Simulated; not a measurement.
# NiO2 (P-3m1): reference runs, part 2 of 3

## (3) Single point, PBE, collinear spin, ferromagnetic start (atoms moved at random, drawn with an rms of 0.05 Å)

The input, input.yaml:

```yaml
crystal:
  lattice:
    - [2.798781865, 0.0, 0.0]
    - [-1.3993909325, 2.4238161948, 0.0]
    - [0.0, 0.0, 4.618273]
  atoms:
    - { symbol: Ni, position: [0.020512, 0.02533, 0.492864], spin: 1.0 }
    - { symbol: O, position: [0.327091, 0.678121, 0.291943] }
    - { symbol: O, position: [0.68161, 0.332384, 0.711944] }
hamiltonian:
  xc: pbe
  pseudopotentials: { kind: paw }
magnetization:
  spin_polarized: true
kpoints:
  mp_grid: { grid: [11, 11, 6] }
scf:
  occupations: { method: fermi_dirac, width: 0.05 }
output:
  forces: true
  stress: true
  eigenvalues: true
```

Potentials or basis: built-in PAW.

The run is started by

```sh
$ dft run input.yaml --threads 2 --pin off --max-ram 5120MiB --backend cpu --events-out ev --progress --plain --runs-dir out
```

The program printed:

```text
Warning: RAYON_NUM_THREADS=2 ignored (pool sized by the plan → 2); use --threads N
Engine: dft, aarch64-unknown-linux-gnu
Pseudopotentials: kind: paw
Pseudopotential: Ni, paw, valence charge 18, recommended cutoff 420 eV (normal), Ni.paw
Pseudopotential: O, paw, valence charge 6, recommended cutoff 420 eV (normal), O.paw
Functional definition: PBE
  parameter kappa = 0.804
  parameter beta = 0.06672455060314922
  exchange = pbe_x(kappa = kappa, mu = beta*pi^2/3)
  correlation = pbe_c(beta = beta)
Crystal: 3 atoms, lattice volume = 31.329 Å³
Basis set: ecut = 420 eV, 603 PW (Γ), exchange–correlation on 40×40×64 points (8 copies of the dense FFT grid, shifted against one another)
Bands: 20, of which v1, the nominal top of the filled ones, is band 15 counted from 1 (14 counted from 0)
Symmetry: 1 space group operations
Space group: P1 (ITA 1), of the structure as read, at distance tolerance 3.2e-5 Å
Magnetic group: BNS 1.1 (UNI 1), of the structure as read, at distance tolerance 3.2e-5 Å
k-points: 364 of 726 (time reversal used)
Non-local potential: Ni, projectors of the file, l = 0: 3, l = 1: 2, l = 2: 3, l = 3: 1
Non-local potential: O, projectors of the file, l = 0: 2, l = 1: 2, l = 2: 1
PAW form: soft (Blöchl's): semilocal exchange-correlation on the pseudo side does not see the compensation charge
PAW one-centre angular grid: Ni, 590 points (default); XC on 64 Gauss nodes
PAW one-centre angular grid: O, 110 points (default); XC on 64 Gauss nodes
Initial density: superposition of atomic densities (chi_scale 0.1, normalization cell, long waves kept (reshape's long-wave potential 0.20 eV rms))
Starting moments: Σ|m| = 1 μB on 1 of 3 sites
Initial wavefunctions: pseudopotential atomic-orbital guess
Functional: x = pbe(κ = 0.804, μ = 0.2195149727645171), c = pbe(β = 0.06672455060314922)
SCF iter   1: F=—  HF=-6970.893466 eV  |F-HF|=—  |Δ(HF+E_count)|=         —  Δρ=1.68e-1 (↑5.21e-2 ↓1.68e-1)  dr2=9.46e0  dr2_m=1.80e0  M=0.000 μB ∫|m|=0.115 μB  β_m=0.30  ethr=3.10e-3  ⟨swp⟩=5.6  Hψ=62210  notcnv=0
Mixer restart at iter 1: flushing history
preconditioner: auto → none  [insulator: Δε(μ)=0.678 eV  Ē_g=14.155 eV  σ=0.050 eV  W_gap=1.00  n_scr=8 (ndim 8)  ℏωp=31.1 eV  f_vac=0.137  D(μ)=0.00/eV (n_scr^D=0)  ε∞_Penn≈5.8]
SCF iter   2: F=—  HF=-6972.890793 eV  |F-HF|=—  |Δ(HF+E_count)|=    2.00e0  Δρ=1.32e-1 (↑1.32e-1 ↓5.64e-2)  dr2=4.95e0  dr2_m=9.43e-1  M=0.000 μB ∫|m|=0.081 μB  β_m=0.26  ethr=3.10e-3  ⟨swp⟩=3.6  Hψ=39553  notcnv=0  defer=44
SCF iter   3: F=—  HF=-6971.370926 eV  |F-HF|=—  |Δ(HF+E_count)|=    1.52e0  Δρ=6.37e-2 (↑4.86e-2 ↓6.37e-2)  dr2=4.84e-1  dr2_m=6.62e-1  M=0.000 μB ∫|m|=0.083 μB  β_m=0.27  ethr=3.10e-3  ⟨swp⟩=3.2  Hψ=33277  notcnv=0  defer=5
SCF iter   4: F=—  HF=-6971.789787 eV  |F-HF|=—  |Δ(HF+E_count)|=   4.19e-1  Δρ=5.65e-2 (↑4.30e-2 ↓5.65e-2)  dr2=2.90e0  dr2_m=1.86e-1  M=0.000 μB ∫|m|=0.055 μB  β_m=0.26  ethr=1.61e-3  ⟨swp⟩=3.5  Hψ=30117  notcnv=0  defer=32
SCF iter   5: F=—  HF=-6971.650054 eV  |F-HF|=—  |Δ(HF+E_count)|=   1.40e-1  Δρ=8.42e-3 (↑4.73e-3 ↓8.42e-3)  dr2=2.39e-2  dr2_m=7.12e-3  M=0.000 μB ∫|m|=0.028 μB  β_m=0.36  ethr=1.61e-3  ⟨swp⟩=3.3  Hψ=27936  notcnv=0  defer=32
SCF iter   6: F=—  HF=-6971.657515 eV  |F-HF|=—  |Δ(HF+E_count)|=   7.46e-3  Δρ=3.79e-3 (↑3.79e-3 ↓2.71e-3)  dr2=1.32e-2  dr2_m=7.33e-4  M=-0.000 μB ∫|m|=0.016 μB  β_m=0.46  ethr=7.98e-5  ⟨swp⟩=2.7  Hψ=29889  notcnv=0  defer=20
SCF iter   7: F=—  HF=-6971.656440 eV  |F-HF|=—  |Δ(HF+E_count)|=   1.08e-3  Δρ=1.42e-3 (↑8.72e-4 ↓1.42e-3)  dr2=5.59e-4  dr2_m=1.92e-4  M=-0.000 μB ∫|m|=0.010 μB  β_m=0.65  ethr=4.41e-5  ⟨swp⟩=1.0  Hψ=14576  notcnv=0  defer=20
SCF iter   8: F=—  HF=-6971.656760 eV  |F-HF|=—  |Δ(HF+E_count)|=   3.20e-4  Δρ=7.01e-4 (↑2.29e-4 ↓7.01e-4)  dr2=1.51e-4  dr2_m=2.55e-5  M=-0.000 μB ∫|m|=0.004 μB  β_m=0.72  ethr=1.86e-6  ⟨swp⟩=1.8  Hψ=17346  notcnv=0  defer=20
SCF iter   9: F=—  HF=-6971.656759 eV  |F-HF|=—  |Δ(HF+E_count)|=   1.31e-6  Δρ=1.61e-4 (↑1.61e-4 ↓7.01e-5)  dr2=1.22e-5  dr2_m=1.07e-6  M=-0.000 μB ∫|m|=0.001 μB  β_m=0.71  ethr=5.05e-7  ⟨swp⟩=2.5  Hψ=21813  notcnv=0  defer=20
SCF iter  10: F=—  HF=-6971.656760 eV  |F-HF|=—  |Δ(HF+E_count)|=   1.35e-6  Δρ=7.43e-5 (↑7.43e-5 ↓3.05e-5)  dr2=2.85e-6  dr2_m=2.01e-7  M=-0.000 μB ∫|m|=0.000 μB  β_m=0.79  ethr=4.05e-8  ⟨swp⟩=2.1  Hψ=21075  notcnv=0  defer=20
SCF iter  11: F=—  HF=-6971.656761 eV  |F-HF|=—  |Δ(HF+E_count)|=   6.75e-7  Δρ=2.75e-5 (↑2.75e-5 ↓1.49e-5)  dr2=3.59e-7  dr2_m=3.18e-8  M=-0.000 μB ∫|m|=0.000 μB  β_m=0.82  ethr=9.49e-9  ⟨swp⟩=1.8  Hψ=17025  notcnv=0  defer=20
SCF iter  12: F=—  HF=-6971.656761 eV  |F-HF|=—  |Δ(HF+E_count)|=   8.10e-8  Δρ=5.92e-6 (↑5.92e-6 ↓4.04e-6)  dr2=2.35e-8  dr2_m=8.66e-10  M=0.000 μB ∫|m|=0.000 μB  β_m=0.73  ethr=1.20e-9  ⟨swp⟩=2.4  Hψ=21867  notcnv=0  defer=20
SCF iter  13: F=—  HF=-6971.656761 eV  |F-HF|=—  |Δ(HF+E_count)|=   2.23e-9  Δρ=2.02e-6 (↑1.10e-6 ↓2.02e-6)  dr2=9.37e-10  dr2_m=5.29e-10  M=0.000 μB ∫|m|=0.000 μB  β_m=0.87  ethr=7.85e-11  ⟨swp⟩=2.5  Hψ=21121  notcnv=0  defer=20
SCF iter  14: F=—  HF=-6971.656761 eV  |F-HF|=—  |Δ(HF+E_count)|=  3.44e-10  Δρ=1.11e-6 (↑4.85e-7 ↓1.11e-6)  dr2=5.55e-10  dr2_m=9.13e-11  M=0.000 μB ∫|m|=0.000 μB  β_m=0.84  ethr=3.12e-12  ⟨swp⟩=2.1  Hψ=21337  notcnv=0  defer=20
SCF iter  15: F=-6971.656761 eV  HF=-6971.656761 eV  |F-HF|=4.51e-9  |Δ(HF+E_count)|=  5.05e-10  Δρ=1.84e-6 (↑1.84e-6 ↓1.51e-6)  dr2=4.74e-9  dr2_m=8.19e-12  M=0.000 μB ∫|m|=0.000 μB  ethr=1.85e-12  ⟨swp⟩=1.2  Hψ=40067  notcnv=0
SCF 1 converged in 15 iterations: F = -6971.656761 eV  dr2 = 4.74e-9
WARN: the starting moments were not kept: the SCF closed with an absolute magnetisation of 3.8e-6 μB, where they sum to 1 μB in size (1 site). That is at most 0.1 of that sum. Measured as dr2_m measures the in/out step, that magnetisation stands 9.0e-12 eV from none, at or under the dr2_threshold of 1.0e-7 eV: it is no larger than a step whose dr2_m would equal this threshold. The system may hold no moment; this SCF shows only that its start led to no more than that. To try another start: raise the starting moments (crystal.atoms[].spin, magnetization.per_species, magnetization.initial_magnetization, or on a non-collinear deck that types none of these the spinor_matrix: blocks that start its atoms; where the total moment is fixed, keep their sum and leave initial_magnetization as it is; typed ones take the place of any that the run laid by itself, positive ones on a crystal's lanthanoids without a Hubbard term where scf.initial_density.shell_occupations: [] is typed) or, if the notice of its spin-set hold's release reads "site moments contracting" or "site moments show no strong build", lengthen the hold (scf.mixing.spin_hold: { on: { confirm: 4 } }). Each may lead to a state that holds a moment. A second SCF, from the converged charge density, with the starting moments and any scf.initial_density.shell_occupations laid on it anew, would have followed, and was not run: the deck does not ask for one (magnetization.retry_lost_moments is false, the default). To let it run, set magnetization.retry_lost_moments: true and run the deck again, where that key's refused combinations let it; where memory then withholds it, that run's warning says so.
SCF converged after 15 iterations
Magnetization: 0.0000 μB (15.0000 up, 15.0000 down)
Absolute magnetization: 0.0000 μB (∫|ρ↑−ρ↓|, with the PAW one-centre terms)
Spin contamination: 0.0000 ħ² per cell (⟨S²⟩ above its minimum at these occupations)
Per-site moments (μB) at R_I (Å): [(5.145597118065703e-7, 0.7569785071851413), (1.069370860033592e-6, 0.7569785071851413), (-1.72237505862595e-6, 0.76917888163814)]
Free energy (F): -6971.656761 eV
Harris-Foulkes:  -6971.656761 eV  (|F-HF|=4.51e-9)
Internal energy: -6971.656755 eV  (E = F + TS)
E sigma→0 (E₀):  -6971.656758 eV
Entropy (-TS):   -0.000006 eV (-0.002 meV/atom)
Fermi energy:    7.761520 eV
--- Per-component energies (eV) ---
  E_band       = -502.403720
  E_kinetic    = 623.067969
  E_local      = -6014.976247  (includes V_loc(G=0)·N_el)
  E_nonlocal   = 722.328602
  E_hartree    = 2519.319294
  E_xc         = -230.871548
  E_vxc        = -295.668254  (∫ρ·V_xc dr)
  E_paw        = -1934.282502  (= ΣΔE_a)
  E_vpaw       = -575.800175  (= ΣTr[D̂ρ^β])
  E_aug_tail   = 0.004893  (compensation charges beyond the density's cutoff)
  E_ewald      = -2656.247217
  E_smearing   = -0.000006  (= −TS)
  E_closure    = 0.000000  (closes the sum)
  Σ components = -6971.656761   (vs F -6971.656761, Δ=0.00e0)
--- Forces (eV/Å), atoms counted from 1 ---
  atom   1  Ni    -0.43050483    -1.02170959     1.27117221
  atom   2  O      0.72448085     0.38398763    -0.35484668
  atom   3  O     -0.29397779     0.63772383    -0.91625982
  max |Σ_I F_I| component: 6.57e-5 eV/Å
--- Stress (GPa, compression-positive) ---
        2.883729      -1.821678      -4.896128
       -1.821678       2.475054       1.452422
       -4.896128       1.452422      -1.172066
  P = ⅓ Tr σ = 1.3956 GPa (13.956 kbar)
--- Band table (eV; the first three rows and the last of 728) ---
  k-point 0 ↑: bands = ["-96.9045", "-57.3593", "-57.2828", "-57.0921", "-12.2189", "-9.8875", "1.4886", "1.9004", "2.0323", "5.0841", "5.1572", "6.2687", "6.4073", "6.5582", "6.8799", "9.3225", "9.5706", "14.9217", "18.4171", "22.2002"]
  k-point 1 ↑: bands = ["-96.9045", "-57.3593", "-57.2828", "-57.0921", "-12.1904", "-9.9373", "1.6375", "1.9043", "2.0361", "5.0828", "5.1557", "6.1398", "6.2709", "6.4350", "7.0154", "9.3329", "9.5796", "15.2527", "18.3188", "22.0529"]
  k-point 2 ↑: bands = ["-96.9045", "-57.3593", "-57.2828", "-57.0921", "-12.1300", "-10.0399", "1.8853", "1.9901", "2.0626", "5.0803", "5.1511", "5.5660", "6.2516", "6.4037", "7.1101", "9.3549", "9.5988", "16.0807", "17.9248", "21.7955"]
  k-point 363 ↓: bands = ["-96.9003", "-57.3803", "-57.3197", "-57.0854", "-10.6585", "-10.0620", "1.1540", "2.1985", "2.8176", "3.4576", "4.2090", "5.1610", "5.7756", "6.0166", "6.5471", "8.8241", "9.2877", "19.1034", "20.8832", "22.2103"]
```

It took 68 s on 2 threads of Arm Neoverse N1, shared host; peak memory 0.7 GiB.

Results:

* Free energy: -6971.6568 eV
* Pressure: 1.4 GPa
* Largest force: 1.687 eV/Å
* Band gap on the k mesh: 0.86 eV, indirect (least direct gap 1.12 eV)
* Net moment: 0.00 μB per cell
* Absolute moment: 0.00 μB per cell

Forces in eV/Å, atoms in the order of the input:
```
Ni  -0.431 -1.022  1.271
O    0.724  0.384 -0.355
O   -0.294  0.638 -0.916
```

Stress tensor (GPa, compression positive):
```
 2.88 -1.82 -4.90
-1.82  2.48  1.45
-4.90  1.45 -1.17
```

Levels at points of the mesh, in eV from the valence-band top:
Spin up:
| k point | band 12 | band 13 | band 14 | band 15 | band 16 | band 17 | band 18 | band 19 |
| --- | --- | --- | --- | --- | --- | --- | --- | --- |
| (0.00, 0.00, 0.00) | -1.03 | -0.89 | -0.74 | -0.42 | 2.02 | 2.27 | 7.62 | 11.12 |
| (0.00, 0.00, -0.50) | -2.03 | -1.06 | -0.91 | -0.17 | 2.06 | 2.31 | 9.60 | 10.00 |
Spin down:
```tsv
k point	band 13	band 14	band 15	band 16	band 17	band 18
(0.00, 0.00, 0.00)	-0.89	-0.74	-0.42	2.02	2.27	7.62
(0.00, 0.00, -0.50)	-1.06	-0.91	-0.17	2.06	2.31	9.60
```

Caveat: odd divisions of the mesh miss points on the zone boundary, where band edges often lie, so the gap on the mesh can be too wide; the pressure holds a Pulay correction of +0.9 GPa for the finite cutoff; the starting moments weren't kept. A k mesh can miss the band edges.

## (4) Single point, PBE, collinear spin, ferromagnetic start, 9.82 Å³/atom (volume scaled by 0.94)

The input, input.yaml:

```yaml
crystal:
  lattice:
    - [2.7416478363, 0.0, 0.0]
    - [-1.3708239181, 2.3743366745, 0.0]
    - [0.0, 0.0, 4.5239960771]
  atoms:
    - { symbol: Ni, position: [0.0, 0.0, 0.5], spin: 1.0 }
    - { symbol: O, position: [0.3333333333, 0.6666666667, 0.293961] }
    - { symbol: O, position: [0.6666666667, 0.3333333333, 0.706039] }
hamiltonian:
  xc: pbe
  pseudopotentials: { kind: paw }
magnetization:
  spin_polarized: true
kpoints:
  mp_grid: { grid: [11, 11, 6] }
scf:
  occupations: { method: fermi_dirac, width: 0.05 }
output:
  forces: true
  stress: true
  eigenvalues: true
```

The run is started by

```sh
$ dft run input.yaml --threads 2 --pin off --max-ram 5120MiB --backend cpu --events-out ev --progress --plain --runs-dir out
```

It took 7.3 s on 2 threads of Arm Neoverse N1, shared host; peak memory 0.39 GiB.

Results (log left out):

```yaml
Free_energy: -6971.6310 eV
Pressure: 16.8 GPa
Largest_force: 0.856 eV/Å
Band_gap_on_the_k_mesh: 1.03 eV, indirect (least direct gap 1.33 eV)
Net_moment: 0.00 μB per cell
Absolute_moment: 0.00 μB per cell
```

Caveat: odd divisions of the mesh miss points on the zone boundary, where band edges often lie, so the gap on the mesh can be too wide; the pressure holds a Pulay correction of +0.9 GPa for the finite cutoff; the starting moments weren't kept.

## (5) Single point, PBE, collinear spin, ferromagnetic start, 10.03 Å³/atom (volume scaled by 0.96)

Edit input.yaml of step 4 so:

```diff
@@ -2,5 +2,5 @@
   lattice:
-    - [2.7416478363, 0.0, 0.0]
-    - [-1.3708239181, 2.3743366745, 0.0]
-    - [0.0, 0.0, 4.5239960771]
+    - [2.7609558516, 0.0, 0.0]
+    - [-1.3804779258, 2.3910579062, 0.0]
+    - [0.0, 0.0, 4.5558562541]
   atoms:
```

The run is started by

```sh
$ dft run input.yaml --threads 2 --pin off --max-ram 5120MiB --backend cpu --events-out ev --progress --plain --runs-dir out
```

Run time: 7.2 s. Hardware: 2 threads of Arm Neoverse N1, shared host; peak memory 0.39 GiB.

The run converged. Its results:

- Free energy: -6971.6864 eV
- Pressure: 11.6 GPa
- Largest force: 0.532 eV/Å
- Band gap on the k mesh: 1.01 eV, indirect (least direct gap 1.29 eV)
- Net moment: 0.00 μB per cell
- Absolute moment: 0.00 μB per cell

Caveat: odd divisions of the mesh miss points on the zone boundary, where band edges often lie, so the gap on the mesh can be too wide; the pressure holds a Pulay correction of +0.9 GPa for the finite cutoff; the starting moments weren't kept.

## (6) Single point, PBE, collinear spin, ferromagnetic start, 10.23 Å³/atom (volume scaled by 0.98)

Edit input.yaml of step 5 so:

```diff
@@ -2,5 +2,5 @@
   lattice:
-    - [2.7609558516, 0.0, 0.0]
-    - [-1.3804779258, 2.3910579062, 0.0]
-    - [0.0, 0.0, 4.5558562541]
+    - [2.7799975281, 0.0, 0.0]
+    - [-1.3899987641, 2.4075484819, 0.0]
+    - [0.0, 0.0, 4.5872769453]
   atoms:
```

Potentials or basis: built-in PAW.

The run is started by

```sh
$ dft run input.yaml --threads 2 --pin off --max-ram 5120MiB --backend cpu --events-out ev --progress --plain --runs-dir out
```

Run time: 8.2 s. Hardware: 2 threads of Arm Neoverse N1, shared host; peak memory 0.39 GiB.

It converged, with:

- Free energy: -6971.7226 eV
- Pressure: 7.0 GPa
- Largest force: 0.233 eV/Å
- Band gap on the k mesh: 0.98 eV, indirect (least direct gap 1.25 eV)
- Net moment: 0.00 μB per cell
- Absolute moment: 0.00 μB per cell

Caveat: odd divisions of the mesh miss points on the zone boundary, where band edges often lie, so the gap on the mesh can be too wide; the pressure holds a Pulay correction of +0.9 GPa for the finite cutoff; the starting moments weren't kept.

(Part 2 of 3 ends here.)
